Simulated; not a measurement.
# AlBW (Cmcm): settings compared

Aim: see how the results for AlBW move with the level of theory and the settings. Levels: PBEsol, RPBE, revPBE. Tasks: relaxation of cell and atoms.

All numbers are computed with an electronic-structure code; they aren't measurements. Logs are shortened: lines on timing, memory, paths and dates and some standing lists are left out, and cuts for length are marked.

## Step 1: The structure

It takes space group Cmcm (No. 63, orthorhombic). Conventional cell: a = 3.206 Å, b = 13.917 Å, c = 3.104 Å, α = 90.00°, β = 90.00°, γ = 90.00°. W (site symmetry m2m) is surrounded by 6 B at 2.36 Å and 4 Al at 2.70 Å. Around Al (site symmetry m2m) lie 1 B at 2.30 Å and 4 Al at 2.63 Å. Around B (site symmetry m2m) lie 2 B at 1.83 Å.

The cell comes from a database or a generator and needn't be the stable form of this composition.

## Step 2: Relaxation of cell and atoms, PBEsol

input.yaml reads:

```yaml
crystal:
  lattice:
    - [1.60298037, -6.95869978, 0.0]
    - [1.60298037, 6.95869978, 0.0]
    - [0.0, 0.0, 3.10444525]
  atoms:
    - { symbol: W, position: [0.90958175, 0.09041825, 0.25] }
    - { symbol: W, position: [0.09041825, 0.90958175, 0.75] }
    - { symbol: Al, position: [0.30013847, 0.69986153, 0.75] }
    - { symbol: Al, position: [0.69986153, 0.30013847, 0.25] }
    - { symbol: B, position: [0.46548471, 0.53451529, 0.75] }
    - { symbol: B, position: [0.53451529, 0.46548471, 0.25] }
hamiltonian:
  xc: pbesol
  pseudopotentials: { kind: paw }
kpoints:
  mp_grid: { grid: [9, 9, 9] }
scf:
  occupations: { method: fermi_dirac, width: 0.05 }
output:
  forces: true
  stress: true
  eigenvalues: true
relax:
  f_tol: 0.01
  max_steps: 40
  cell: { stress_tol: 0.05 }
```

Potentials or basis: built-in PAW.

Started as:

```sh
$ dft run input.yaml --threads 2 --pin off --max-ram 5632MiB --backend cpu --events-out ev --progress --plain --runs-dir out
```

The program printed:

```text
Warning: RAYON_NUM_THREADS=2 ignored (pool sized by the plan → 2); use --threads N
basis.fft_grid_basis auto: the FFT boxes are laid along the combinations [[1, 1, 0], [0, 1, 0], [0, 0, 1]] of the cell's own vectors, 3.206, 7.141 and 3.104 Å long. The dense box has 24×48×24 points. Along the cell's own vectors, as sized, it would have 48×48×24, 2.00 times as many. Of the 8 symmetry operations that the crystal satisfies within crystal.symmetry.tolerance (time reversal apart; of a slab, those that keep its plane) the dense box along the cell's own vectors carries 8, and the one as laid loses 4 of those. basis.fft_grid_basis: typed keeps the cell's own vectors: state it where this run's energies or levels are differenced outside the engine with another run's, or held beside a run that keeps those vectors.
Engine: dft, aarch64-unknown-linux-gnu
Pseudopotentials: kind: paw
Pseudopotential: W, paw, valence charge 14, recommended cutoff 420 eV (normal), W.paw
Pseudopotential: Al, paw, valence charge 3, recommended cutoff 420 eV (normal), Al.paw
Pseudopotential: B, paw, valence charge 3, recommended cutoff 420 eV (normal), B.paw
Functional definition: PBEsol
  exchange = pbesol_x
  correlation = pbesol_c
Crystal: 6 atoms, lattice volume = 69.258 Å³
Basis set: ecut = 420 eV, 1361 PW (Γ), FFT grids on a1+a2, a2, a3, exchange–correlation on 48×96×48 points (8 copies of the dense FFT grid, shifted against one another)
Bands: 26, of which v1, the nominal top of the filled ones, is band 20 counted from 1 (19 counted from 0)
Symmetry: 8 space group operations
Space group: Cmcm (ITA 63), of the structure as read, at distance tolerance 4.1e-5 Å
k-points: 125 of 729
Non-local potential: W, projectors of the file, l = 0: 3, l = 1: 2, l = 2: 2, l = 3: 1
Non-local potential: Al, projectors of the file, l = 0: 2, l = 1: 2, l = 2: 1
Non-local potential: B, projectors of the file, l = 0: 2, l = 1: 2, l = 2: 1
PAW form: soft (Blöchl's): semilocal exchange-correlation on the pseudo side does not see the compensation charge
PAW frozen core: W, regenerated for the run's functional, and the local potential with it (the file was generated under x = pbe(κ = 0.804, μ = 0.2195149727645171), c = pbe(β = 0.06672455060314922))
PAW frozen core: Al, regenerated for the run's functional, and the local potential with it (the file was generated under x = pbe(κ = 0.804, μ = 0.2195149727645171), c = pbe(β = 0.06672455060314922))
PAW frozen core: B, regenerated for the run's functional, and the local potential with it (the file was generated under x = pbe(κ = 0.804, μ = 0.2195149727645171), c = pbe(β = 0.06672455060314922))
PAW one-centre angular grid: W, 590 points (default); XC on 64 Gauss nodes
PAW one-centre angular grid: Al, 110 points (default); XC on 64 Gauss nodes
PAW one-centre angular grid: B, 110 points (default); XC on 64 Gauss nodes
Initial density: superposition of atomic densities (neutral atoms: chi_scale 0, normalization atom), corrected by the library's trained network
Initial wavefunctions: pseudopotential atomic-orbital guess
Functional: x = pbesol(κ = 0.804, μ = 0.12345679012345678), c = pbesol(β = 0.046)
SCF iter   1: F=—  HF=-21869.584561 eV  |F-HF|=—  |Δ(HF+E_count)|=         —  Δρ=3.84e-3  dr2=1.54e-2  ethr=1.77e-3  ⟨swp⟩=6.6  Hψ=16498  notcnv=0
preconditioner: auto → Kerker (q_TF=auto, 2.490 Å⁻¹)  [metal: Δε(μ)=0.014 eV  Ē_g=7.589 eV  σ=0.050 eV  W_gap=0.07  n_scr=18 (ndim 8)  ℏωp=21.9 eV  f_vac=0.000  D(μ)=1.20/eV (n_scr^D=2)]
SCF iter   2: F=—  HF=-21869.582141 eV  |F-HF|=—  |Δ(HF+E_count)|=   2.42e-3  Δρ=2.07e-3  dr2=5.01e-3  ethr=3.84e-5  ⟨swp⟩=1.1  Hψ=4264  notcnv=0  defer=1
SCF iter   3: F=—  HF=-21869.581079 eV  |F-HF|=—  |Δ(HF+E_count)|=   1.06e-3  Δρ=2.26e-4  dr2=9.01e-5  ethr=1.25e-5  ⟨swp⟩=2.0  Hψ=4420  notcnv=0  defer=1
SCF iter   4: F=—  HF=-21869.581025 eV  |F-HF|=—  |Δ(HF+E_count)|=   5.48e-5  Δρ=5.33e-5  dr2=3.58e-6  ethr=2.25e-7  ⟨swp⟩=2.0  Hψ=4585  notcnv=0  defer=1
SCF iter   5: F=—  HF=-21869.581024 eV  |F-HF|=—  |Δ(HF+E_count)|=   5.32e-7  Δρ=9.49e-6  dr2=2.34e-7  ethr=8.94e-9  ⟨swp⟩=2.1  Hψ=3922  notcnv=0  defer=1
SCF iter   6: F=-21869.581024 eV  HF=-21869.581024 eV  |F-HF|=3.90e-9  |Δ(HF+E_count)|=   4.08e-8  Δρ=1.75e-6  dr2=4.82e-9  ethr=2.50e-10  ⟨swp⟩=6.6  Hψ=13197  notcnv=0
SCF 1 converged in 6 iterations: F = -21869.581024 eV  dr2 = 4.82e-9
relax step   1: F+E_penalty+E_count = -21869.58102396 eV  Δ(F+E_penalty+E_count) = +0.000e0 eV  max|allowed force component| = 1.611e-1 eV/Å  Δτ_max = 0.0000 Å  P = -1.563 GPa  Ω = 69.258 Å³  (6 SCF iters, dr2 threshold 1.00e-7 eV, accepted)
Crystal: 6 atoms, lattice volume = 68.757 Å³
Basis set: ecut = 420 eV, 1337 PW (Γ), FFT grids on a1+a2, a2, a3, exchange–correlation on 48×96×48 points (8 copies of the dense FFT grid, shifted against one another)
Initial density: handed on by an earlier stage of this run
Initial wavefunctions: those handed on with the density
iter 1 solved again at ethr=1.22e-5 eV; its pass at ethr=3.10e-3 eV (dr2=4.89e-3 eV) is discarded
SCF iter   1: F=—  HF=-21869.584944 eV  |F-HF|=—  |Δ(HF+E_count)|=         —  Δρ=1.32e-3  dr2=5.09e-3  ethr=1.22e-5  ⟨swp⟩=2.2  Hψ=17080  notcnv=0
preconditioner: auto → Kerker (q_TF=auto, 2.493 Å⁻¹)  [metal: Δε(μ)=0.011 eV  Ē_g=7.665 eV  σ=0.050 eV  W_gap=0.06  n_scr=18 (ndim 8)  ℏωp=21.9 eV  f_vac=0.000  D(μ)=1.22/eV (n_scr^D=2)]
SCF iter   2: F=—  HF=-21869.584415 eV  |F-HF|=—  |Δ(HF+E_count)|=   5.28e-4  Δρ=7.82e-4  dr2=2.15e-3  ethr=1.22e-5  ⟨swp⟩=1.0  Hψ=3250  notcnv=0
SCF iter   3: F=—  HF=-21869.584021 eV  |F-HF|=—  |Δ(HF+E_count)|=   3.95e-4  Δρ=1.08e-4  dr2=4.42e-5  ethr=5.38e-6  ⟨swp⟩=2.1  Hψ=4267  notcnv=0
SCF iter   4: F=—  HF=-21869.583971 eV  |F-HF|=—  |Δ(HF+E_count)|=   4.91e-5  Δρ=3.08e-5  dr2=7.84e-7  ethr=1.11e-7  ⟨swp⟩=2.0  Hψ=4444  notcnv=0
iter 5 did not close the SCF: its close was put off for the readings that it lacked (scf_convergence_deferred on its scf_iter line)
[... 41 lines left out ...]
SCF iter   5: F=-21869.584693 eV  HF=-21869.584693 eV  |F-HF|=2.18e-11  |Δ(HF+E_count)|=  2.33e-10  Δρ=1.59e-7  dr2=3.88e-11  ethr=3.29e-12  ⟨swp⟩=2.2  Hψ=4222  notcnv=0
SCF iter   6: F=-21869.584693 eV  HF=-21869.584693 eV  |F-HF|=0.00e0  |Δ(HF+E_count)|=    0.00e0  Δρ=3.45e-8  dr2=1.26e-12  ethr=1.00e-12  ⟨swp⟩=1.7  Hψ=7283  notcnv=0
SCF 5 converged in 6 iterations: F = -21869.584693 eV  dr2 = 1.26e-12
relax step   5: F+E_penalty+E_count = -21869.58469276 eV  Δ(F+E_penalty+E_count) = -1.611e-5 eV  max|allowed force component| = 5.723e-3 eV/Å  Δτ_max = 0.0007 Å  P = -0.016 GPa  Ω = 68.894 Å³  energy of the carried Pulay correction = +2.488e-4 eV  (6 SCF iters, dr2 threshold 1.76e-8 eV, accepted)
Initial wavefunctions: pseudopotential atomic-orbital guess (no wavefunctions were taken with the density)
iter 1 solved again at ethr=9.62e-8 eV; its pass at ethr=3.10e-3 eV (dr2=3.85e-5 eV) is discarded
SCF iter   1: F=—  HF=-21869.584487 eV  |F-HF|=—  |Δ(HF+E_count)|=         —  Δρ=1.33e-5  dr2=1.58e-8  ethr=9.62e-8  ⟨swp⟩=3.1  Hψ=24601  notcnv=0
preconditioner: auto → Kerker (q_TF=auto, 2.492 Å⁻¹)  [metal: Δε(μ)=0.015 eV  Ē_g=7.645 eV  σ=0.050 eV  W_gap=0.07  n_scr=18 (ndim 8)  ℏωp=21.9 eV  f_vac=0.000  D(μ)=1.21/eV (n_scr^D=2)]
SCF iter   2: F=—  HF=-21869.584446 eV  |F-HF|=—  |Δ(HF+E_count)|=   4.13e-5  Δρ=6.88e-6  dr2=3.91e-9  ethr=3.96e-11  ⟨swp⟩=3.0  Hψ=6474  notcnv=0
SCF iter   3: F=—  HF=-21869.584446 eV  |F-HF|=—  |Δ(HF+E_count)|=   3.89e-9  Δρ=1.01e-6  dr2=9.02e-11  ethr=9.77e-12  ⟨swp⟩=2.0  Hψ=5721  notcnv=0
iter 4 did not close the SCF: its close was put off for the readings that it lacked (scf_convergence_deferred on its scf_iter line)
SCF iter   4: F=-21869.584446 eV  HF=-21869.584446 eV  |F-HF|=7.28e-12  |Δ(HF+E_count)|=  8.37e-11  Δρ=1.57e-7  dr2=6.63e-12  ethr=1.00e-12  ⟨swp⟩=1.0  Hψ=3250  notcnv=0
iter 5 did not close the SCF: its close was put off for the readings that it lacked (scf_convergence_deferred on its scf_iter line)
SCF iter   5: F=-21869.584446 eV  HF=-21869.584446 eV  |F-HF|=3.64e-12  |Δ(HF+E_count)|=  3.64e-12  Δρ=3.29e-8  dr2=5.49e-13  ethr=1.00e-12  ⟨swp⟩=1.0  Hψ=3250  notcnv=0
iter 6 did not close the SCF: its close was put off for the readings that it lacked (scf_convergence_deferred on its scf_iter line)
SCF iter   6: F=-21869.584446 eV  HF=-21869.584446 eV  |F-HF|=0.00e0  |Δ(HF+E_count)|=  3.64e-12  Δρ=1.06e-8  dr2=6.76e-14  ethr=1.00e-12  ⟨swp⟩=1.0  Hψ=3250  notcnv=0
iter 7 did not close the SCF: its close was put off for the readings that it lacked (scf_convergence_deferred on its scf_iter line)
SCF iter   7: F=-21869.584446 eV  HF=-21869.584446 eV  |F-HF|=1.46e-11  |Δ(HF+E_count)|=  3.64e-12  Δρ=3.88e-9  dr2=8.51e-15  ethr=1.00e-12  ⟨swp⟩=1.0  Hψ=3250  notcnv=0
SCF iter   8: F=-21869.584446 eV  HF=-21869.584446 eV  |F-HF|=7.28e-12  |Δ(HF+E_count)|=  3.64e-12  Δρ=1.30e-9  dr2=7.33e-16  ethr=1.00e-12  ⟨swp⟩=1.0  Hψ=7013  notcnv=0
SCF 6 converged in 8 iterations: F = -21869.584446 eV  dr2 = 7.33e-16
relax step   6: F+E_penalty+E_count = -21869.58444581 eV  Δ(F+E_penalty+E_count) = +2.469e-4 eV  max|allowed force component| = 5.698e-3 eV/Å  Δτ_max = 0.0000 Å  P = -0.020 GPa  Ω = 68.894 Å³  stress off target by 3.10e-2 GPa  SCF on the basis re-selected at this cell (its energy is not comparable with the rows above)  (8 SCF iters)
basis re-selected at this cell: Δ(F+E_penalty+E_count) = +2.469e-4 eV, ΔP = -0.004 GPa vs the last step (what re-selecting the basis moved, of the pressure what is left beyond the Pulay correction that the steps carried, after the strain that the cell walked since its last selection, with what the two solves' SCF thresholds leave and, on support functions, any second-order correction that the steps lacked; it is no measure of the basis error at this ecutwfc). This SCF's stress stands 3.10e-2 GPa from its target on what of the cell is left free (relax.cell.stress_tol is 5.00e-2 GPa) and its largest allowed force component is 5.70e-3 eV/Å (relax.f_tol is 1.00e-2 eV/Å): within both
SCF converged after 8 iterations
Free energy (F): -21869.584446 eV
Harris-Foulkes:  -21869.584446 eV  (|F-HF|=7.28e-12)
Internal energy: -21869.574570 eV  (E = F + TS)
E sigma→0 (E₀):  -21869.579508 eV
Entropy (-TS):   -0.009876 eV (-1.646 meV/atom)
Fermi energy:    16.861993 eV
--- Per-component energies (eV) ---
  E_band       = -212.175272
  E_kinetic    = 1058.036959
  E_local      = -2429.605562  (includes V_loc(G=0)·N_el)
  E_nonlocal   = 49.205819
  E_hartree    = 999.283518
  E_xc         = -679.092119
  E_vxc        = -619.408085  (∫ρ·V_xc dr)
  E_paw        = -17934.022637  (= ΣΔE_a)
  E_vpaw       = -268.971317  (= ΣTr[D̂ρ^β])
  E_aug_tail   = -0.000123  (compensation charges beyond the density's cutoff)
  E_ewald      = -2933.891710
  E_core_change = 0.511284  (= ΣΔE_core)
  E_smearing   = -0.009876  (= −TS)
  E_closure    = 0.000000  (closes the sum)
  Σ components = -21869.584446   (vs F -21869.584446, Δ=0.00e0)
--- Forces (eV/Å), atoms counted from 1 ---
  atom   1  W      0.00000000     0.00041632     0.00000000
  atom   2  W      0.00000000    -0.00041632     0.00000000
  atom   3  Al     0.00000000     0.00028086     0.00000000
  atom   4  Al     0.00000000    -0.00028086     0.00000000
  atom   5  B      0.00000000    -0.00569770     0.00000000
  atom   6  B      0.00000000     0.00569770     0.00000000
  max |Σ_I F_I| component: 0.00e0 eV/Å
--- Stress (GPa, compression-positive) ---
       -0.023509       0.000000       0.000000
        0.000000      -0.030994       0.000000
        0.000000       0.000000      -0.005779
  P = ⅓ Tr σ = -0.0201 GPa (-0.201 kbar)
--- Band table (eV; the first three rows and the last of 125) ---
  k-point 0: bands = ["-57.3595", "-57.3345", "-21.8168", "-21.6794", "-21.6200", "-21.5903", "-21.4896", "-21.4607", "2.9868", "6.6910", "7.0026", "11.9848", "12.1796", "12.2107", "12.2361", "12.6954", "13.7319", "16.2407", "16.9498", "17.2348", "17.9117", "17.9776", "18.9571", "19.2045", "20.0773", "20.4352"]
  k-point 1: bands = ["-57.3573", "-57.3338", "-21.8094", "-21.6739", "-21.6343", "-21.6180", "-21.5222", "-21.4567", "3.1806", "6.9353", "7.1424", "10.9635", "12.1084", "12.2019", "12.7977", "13.1623", "13.7745", "15.7247", "16.5154", "16.9988", "17.1406", "17.5737", "19.3280", "19.9773", "20.0174", "20.7559"]
  k-point 2: bands = ["-57.3514", "-57.3322", "-21.8019", "-21.7319", "-21.6592", "-21.6135", "-21.5899", "-21.4625", "3.7345", "7.5598", "7.6133", "9.6107", "12.2400", "12.3803", "12.9547", "12.9553", "14.0655", "14.5325", "16.1869", "16.4499", "16.9365", "17.0489", "19.2318", "19.7789", "19.9996", "20.1058"]
  k-point 124: bands = ["-57.3370", "-57.3327", "-21.8924", "-21.8891", "-21.6235", "-21.6131", "-21.5763", "-21.5283", "5.6906", "6.7854", "8.6694", "9.8746", "11.2821", "12.1805", "12.4106", "12.7868", "12.8701", "13.1764", "16.3469", "16.5618", "16.8725", "17.5501", "18.7709", "19.1074", "19.9199", "20.2456"]
--- Relaxed structure (5 steps of the walk, 5 accepted, 1 SCFs on fresh bases) ---
  F+E_penalty+E_count = -21869.58444581 eV   max|allowed force component| = 5.698e-3 eV/Å   (the final SCF, on the basis selected at the relaxed cell)
  cell:  # Å, volume = 68.8945 Å³
    - [1.5962221816656204, -6.963633885051888, 0.0]
    - [1.5962221816656204, 6.963633885051888, 0.0]
    - [0.0, 0.0, 3.099025285697563]
  atoms:
    - { symbol: W, position: [0.9099723510057514, 0.09002764899424859, 0.25] }
    - { symbol: W, position: [0.09002764899424859, 0.9099723510057514, 0.7500000000000001] }
    - { symbol: Al, position: [0.3003465848108916, 0.6996534151891084, 0.7500000000000001] }
    - { symbol: Al, position: [0.6996534151891084, 0.3003465848108916, 0.25] }
    - { symbol: B, position: [0.46575794588292085, 0.5342420541170791, 0.7500000000000001] }
    - { symbol: B, position: [0.5342420541170791, 0.46575794588292085, 0.25] }
```

It took 39 s on 2 threads of Arm Neoverse V1, shared host; peak memory 0.48 GiB.

Results:

* Free energy: -21869.5844 eV
* Relaxed volume: 11.48 Å³/atom
* Relaxed cell: a = 7.144 Å, b = 7.144 Å, c = 3.099 Å, α = 90.00°, β = 90.00°, γ = 154.18°
* Space group after relaxing (to 0.05 Å): Cmcm (No. 63)
* Energy gained by relaxing: 0.6 meV/atom
* Ionic steps: 6
* Pressure after relaxing: 0.0 GPa
* Largest force after relaxing: 0.006 eV/Å
* Band gap on the k mesh: none (metal or under the smearing width)

Forces in eV/Å, atoms in the order of the input:
```
W    0.000  0.000  0.000
W    0.000  0.000  0.000
Al   0.000  0.000  0.000
Al   0.000  0.000  0.000
B    0.000 -0.006  0.000
B    0.000  0.006  0.000
```

The path:
| step | energy change (eV) | largest force (eV/Å) | volume (Å³) |
| --- | --- | --- | --- |
| 1 | 0.0000 | 0.1611 | 69.26 |
| 2 | -0.0029 | 0.1127 | 68.76 |
| 3 | -0.0036 | 0.0280 | 68.85 |
| 4 | -0.0037 | 0.0168 | 68.89 |
| 5 | -0.0037 | 0.0057 | 68.89 |
| 6 | -0.0034 | 0.0057 | 68.89 |

Final structure:
```
W Al B
1.0
     1.59622   -6.96363    0.00000
     1.59622    6.96363    0.00000
     0.00000    0.00000    3.09903
W Al B
2 2 2
Direct
  0.90997 0.09003 0.25000
  0.09003 0.90997 0.75000
  0.30035 0.69965 0.75000
  0.69965 0.30035 0.25000
  0.46576 0.53424 0.75000
  0.53424 0.46576 0.25000
```

Caveat: the plane-wave basis is chosen anew once the cell has moved, so the energies of steps on either side of that aren't comparable; the PAW data sets come from PBE, with cores solved anew for the run's functional, which leaves a small shift of forces and pressure.

(Part 1 of 2 ends here.)
